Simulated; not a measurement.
**A sheet of AlClO under strain**

A free-standing layer, 6 atoms in a cell of 3.152 × 3.636 Å at 90° (Pmmn), 5.03 Å between its outer nuclei. The program: PBE+D3(BJ), PAW, 420 eV, 8×6×1 mesh. It is strained by x per cent equally along both axes, atoms relaxed; y is the tensile stress along x per length. The small cell can't ripple, as a free sheet would under compression.

| x (%) | y (N/m) |
| --- | --- |
| -4.0 | -9.58 |
| -2.0 | ? |
| 0.0 | 0.01 |
| 2.0 | 3.96 |
| 4.0 | 7.46 |
| 7.0 | 11.92 |

Task: Fit y = c1 x + c2 x² to the other rows, give the stiffness, and predict the missing row.

Result: Least squares on the rows shown. y = 2.135 x − 0.06267 x². The stiffness C11 + C12 is 100 c1 = 213 N/m, and the parabola would peak at x = 17 %, far outside the rows, so that is no strength. At x = -2.0 the fit asked for gives -4.52 N/m. The run gave -4.47 N/m, so the fit is 0.05 N/m too low, within the rms miss on the fitted rows (0.05 N/m).

Cost: 7 of the runs behind this (inputs of 6 atoms) needed 11 to 75 s of wall time each (median 53 s), on 1 to 2 threads of Intel Xeon Platinum 8488C (Sapphire Rapids), where recorded. Some hosts were shared, so the times are rough. The program was a development build.
